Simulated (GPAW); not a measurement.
# ZrH (P4_2/mmc) in GPAW: equation of state

Aim: energy against volume of ZrH in PBE, for its equilibrium volume and stiffness.

All numbers are computed with GPAW 26.7.0; they aren't measurements. Logs are shortened: lines on timing, memory, paths and dates and some standing lists are left out, and cuts for length are marked. The log counts tension as positive stress, the text compression.

### 1 The structure

It takes space group P4_2/mmc (No. 131, tetragonal). The conventional cell has a = 3.243 Å, b = 3.243 Å, c = 4.948 Å, α = 90.00°, β = 90.00°, γ = 90.00°. Around Zr (site symmetry mmm) lie 4 H at 2.04 Å. H (site symmetry -4m2) has 4 Zr at 2.04 Å as nearest neighbours.

### 2 Equation of state, PBE

run.py reads:

```python
from ase.eos import EquationOfState
from ase.io import Trajectory, read
from ase.units import GPa
from gpaw import GPAW, PW

atoms = read('POSCAR')

traj = Trajectory('eos.traj', 'w')
volumes, energies = [], []
for x in [0.94, 0.96, 0.98, 1.0, 1.02, 1.04, 1.06]:
    a = atoms.copy()
    a.set_cell(atoms.cell * x**(1 / 3), scale_atoms=True)
    calc = GPAW(mode=PW(600),
                xc='PBE',
                kpts={'size': (8, 8, 6), 'gamma': True},
                occupations={'name': 'fermi-dirac', 'width': 0.05},
                nbands=28,
                convergence={'density': 1e-05, 'energy': 1e-05},
                maxiter=150,
                txt=f'eos-{x:.2f}.txt')
    a.calc = calc
    energies.append(a.get_potential_energy(force_consistent=True))
    volumes.append(a.get_volume())
    p = -a.get_stress()[:3].mean() / GPa
    calc.write(f'eos-{x:.2f}.gpw')
    traj.write(a)
    print(f'{x:.2f} {volumes[-1]:10.4f} A^3 {energies[-1]:14.6f} eV {p:9.3f} GPa', flush=True)

v0, e0, B = EquationOfState(volumes, energies, eos='birchmurnaghan').fit()
print(f'V0 = {v0:.4f} A^3, E0 = {e0:.6f} eV, B0 = {B / GPa:.2f} GPa')
```

POSCAR reads:

```
ZrH
1.0
    3.2427916985      0.0000000000      0.0000000000
    0.0000000000      3.2427916985      0.0000000000
    0.0000000000      0.0000000000      4.9480000000
Zr H
2 2
Direct
    0.5000000000      0.0000000000      0.5000000000
    0.0000000000      0.5000000000      0.0000000000
    0.0000000000      0.0000000000      0.2500000000
    0.0000000000      0.0000000000      0.7500000000
```

Potentials or basis: GPAW PAW data sets (gpaw-data 1.2.1), pw.

Command:

```sh
$ OMP_NUM_THREADS=1 python run.py
```

Output:

```text
__  _  _
 | _ |_)|_||  |
 |__||  | ||/\| - 26.7.0

Input parameters:
  mode=PW(ecut=600.0),
  convergence={'density': 1e-05, 'energy': 1e-05},
  kpts=MonkhorstPack(size=(8, 8, 6), gamma=True),
  maxiter=150,
  nbands=28,
  occupations=Occupations(name='fermi-dirac', width=0.05),
  xc=XC(name='PBE')

Diagonalizing LCAO Hamiltonian
Converting LCAO to pw mode
   .-------.
  /|       |
 * |       |
 | |       |
 H |       |
 | | Zr    |
 H .-------.
 |Zr      /
 *-------*

Atoms  # Å, Bohr magnetons
|   | symbol |        x |        y |        z |    initial magnetic moments |
|---|--------|----------|----------|----------|-----------------------------|
| 0 |     Zr | 1.588297 | 0.000000 | 2.423496 | ( 0.0000,  0.0000,  0.0000) |
| 1 |     Zr | 0.000000 | 1.588297 | 0.000000 | ( 0.0000,  0.0000,  0.0000) |
| 2 |      H | 0.000000 | 0.000000 | 1.211748 | ( 0.0000,  0.0000,  0.0000) |
| 3 |      H | 0.000000 | 0.000000 | 3.635244 | ( 0.0000,  0.0000,  0.0000) |

Unit cell  # Å
| periodic |        x |        y |        z |  lengths |    angles |
|----------|----------|----------|----------|----------|-----------|
|      yes | 3.176594 | 0.000000 | 0.000000 | 3.176594 | 90.000000 |
|      yes | 0.000000 | 3.176594 | 0.000000 | 3.176594 | 90.000000 |
|      yes | 0.000000 | 0.000000 | 4.846992 | 4.846992 | 90.000000 |

Number of symmetries: 8
Symmetry operations  # r_c * U_cc + t_c -> r_c
|   | kind |            matrix            |
|---|------|------------------------------|
| 0 |  E   |  1, 0, 0,  0, 1, 0,  0, 0, 1 |
| 1 |  σ   |  1, 0, 0,  0, 1, 0,  0, 0,-1 |
| 2 |  σ   |  1, 0, 0,  0,-1, 0,  0, 0, 1 |
| 3 |  C2  |  1, 0, 0,  0,-1, 0,  0, 0,-1 |
| 4 |  σ   | -1, 0, 0,  0, 1, 0,  0, 0, 1 |
| 5 |  C2  | -1, 0, 0,  0, 1, 0,  0, 0,-1 |
| 6 |  C2  | -1, 0, 0,  0,-1, 0,  0, 0, 1 |
| 7 |  i   | -1, 0, 0,  0,-1, 0,  0, 0,-1 |

BZ-sampling:
  Number of BZ points: 384
  Number of IBZ points: 100

  Monkhorst-Pack size: [8, 8, 6]
  Monkhorst-Pack shift: [0.0625, 0.0625, 0.08333333333333333]

K-points  # in reciprocal-cell coordinates
|     |                                coordinates |     weight |
|-----|--------------------------------------------|------------|
|   0 | (  0.00000000,   0.00000000,   0.00000000) | 0.00260417 |
|   1 | (  0.00000000,   0.00000000,   0.16666667) | 0.00520833 |
|   2 | (  0.00000000,   0.00000000,   0.33333333) | 0.00520833 |
|   3 | (  0.00000000,   0.00000000,   0.50000000) | 0.00260417 |
|   4 | (  0.00000000,   0.12500000,   0.00000000) | 0.00520833 |
|   5 | (  0.00000000,   0.12500000,   0.16666667) | 0.01041667 |
|   6 | (  0.00000000,   0.12500000,   0.33333333) | 0.01041667 |
|   7 | (  0.00000000,   0.12500000,   0.50000000) | 0.00520833 |
|   8 | (  0.00000000,   0.25000000,   0.00000000) | 0.00520833 |
|   9 | (  0.00000000,   0.25000000,   0.16666667) | 0.01041667 |
| ... |                                            |            |
|  99 | (  0.50000000,   0.50000000,   0.50000000) | 0.00260417 |

Plane wave coefficients: 1651
Cutoff: 600.0 eV

Spin-components: 1 (collinear spins)
Bands:           28
Projectors:      18
Spin-degeneracy: 2
Datatype:        complex128

Density:
  Valence electrons: 26.0
  Components: 1
  Grid points: [18 18 28]
  Charge: 0.0  # |e|

Potential:
  Grid points: [18 18 28]

species:
  Zr:
    name:    Zirconium
    Z:       40.0
    valence: 12
    core:    28
    charge:  0.0  # [|e|]
    compensation charges:
      type: gauss
      rc: 0.40  # [Å]
      lmax: 2
    cutoffs:
      filter: 2.39  # [Å]
      core: 1.59  # [Å]
    projectors
    | kind |    occ | energy [eV] | rcut [Å] |
    |------|--------|-------------|----------|
    |   4s |  2.000 |     -54.478 |    1.323 |
    |   5s |  2.000 |      -4.438 |    1.323 |
    |   4p |  6.000 |     -32.467 |    1.334 |
    |   5p |  0.000 |      -1.470 |    1.334 |
    |   4d |  2.000 |      -3.600 |    1.244 |
    |    d |        |      23.611 |    1.244 |

    Using partial waves for Zr as LCAO basis

  H:
    name:    Hydrogen
    Z:       1.0
    valence: 1
    core:    0
    charge:  0.0  # [|e|]
    compensation charges:
      type: gauss
      rc: 0.15  # [Å]
      lmax: 2
    cutoffs:
      filter: 0.85  # [Å]
      core: 0.53  # [Å]
    projectors
    | kind |    occ | energy [eV] | rcut [Å] |
    |------|--------|-------------|----------|
    |   1s |  1.000 |      -6.494 |    0.476 |
    |    s |        |      20.717 |    0.476 |
    |    p |        |       0.000 |    0.476 |

    Using partial waves for H as LCAO basis

Reference energy: -195812.122795  # eV

eigensolver:
  PPCG
  Converge bands: occupied
  niter=2

density mixing:
  MSR1-Mixer
  Pratt-step length: 0.05
  Maximum mixing coefficient: 0.75
  Old densities: 10
  SVD Regularization: 0.005
  Good broyden scale: 1.0
  Trust region scale: 1.0
  Backstep threshold: 4.0
  History deletion threshold: 6.0
  Fourier metric: weight=20.0, sigma=0.015

occupation numbers:
  Fermi-Dirac:
    width: 0.0500  # eV

poisson solver:
  ecut: 4800.0  # eV

xc functional:
  name: PBE with 2 nearest neighbor stencil

convergence criteria:
- Maximum integral of absolute [dens]ity change: 1e-05 electrons / valence electron
- Maximum [total energy] change in last 3 cyles: 1e-05 eV / valence electron
- Maximum integral of absolute [eigenst]ate change: 4e-08 eV^2 / valence electron
maximum number of iterations: 150

SCF iterations
|iter     | |      energy | eigst |  dens |
|---------|-|-------------|-------|-------|
|iter:   1| |  -24.323900 | +0.19 |       |
|iter:   2| |  -24.153052 | -1.50 | -1.15 |
|iter:   3| |  -23.255005 | -1.20 | -1.18 |
|iter:   4| |  -23.254303 | -3.13 | -1.82 |
|iter:   5| |  -23.255739 | -3.93 | -2.21 |
|iter:   6| |  -23.255790 | -5.47 | -3.07 |
|iter:   7| |  -23.255793c| -6.39 | -3.67 |
|iter:   8| |  -23.255792c| -7.53c| -4.68 |
|iter:   9| |  -23.255792c| -8.00c| -5.40c|

Converged in 9 steps
Energy contributions relative to reference atoms: (reference = -195812.122795)

Energy contributions:
  Kinetic:          23.032290
  Coulomb:         -23.830231
  Zero:              0.683906
  External:          0.000000
  Xc:              -23.134152
  Entropy:          -0.015210
  Spinorbit:         0.000000
  ----------------------------
  Free energy:     -23.263397
  Extrapolated:    -23.255792

dipole moment: (-14.691015, -14.691015, -17.663603)  # |e|*Ang

Fermi level: 9.314
Eigenvalues  # (at kpt = [0.000, 0.000, 0.000])
| band index |      eig [eV] | occ [0-2] |
|------------|---------------|-----------|
|          0 |       -39.456 |     2.000 |
|        ... |               |           |
|          4 |       -17.324 |     2.000 |
|          5 |       -17.078 |     2.000 |
|          6 |       -17.054 |     2.000 |
|          7 |       -17.054 |     2.000 |
|          8 |         0.569 |     2.000 |
|          9 |         5.835 |     2.000 |
[... 8 lines left out ...]
|         18 |        14.429 |     0.000 |
|         19 |        14.429 |     0.000 |
|        ... |               |           |
|         27 |        23.958 |     0.000 |

No gap
No difference between direct/indirect transitions

Stress tensor  # eV/Ang^3
|         x |         y |         z |
|-----------|-----------|-----------|
| -0.048550 |  0.000000 |  0.000000 |
|  0.000000 | -0.048550 |  0.000000 |
|  0.000000 |  0.000000 | -0.063163 |

# Writing to eos-0.94.gpw (mode='')
```

Run time: 7.7 min. Hardware: 1 thread of Arm Neoverse V1, shared host; peak memory 0.42 GiB.

Results:

| Quantity | Value |
| --- | --- |
| Equilibrium volume | 13.07 Å³/atom |
| Bulk modulus at fixed shape and positions | 116 GPa |
| Pressure derivative of the bulk modulus | 3.9 |

Energy against volume, from the lowest point:
```csv
volume (Å³/atom),energy (meV/atom)
12.227,21.80
12.488,10.01
12.748,2.90
13.008,0.00
13.268,0.93
13.528,5.33
13.788,12.90
```

Caveat: the cell was scaled at fixed shape and fractional positions, which overstates the stiffness of a crystal with free parameters, most of all of layers and chains.
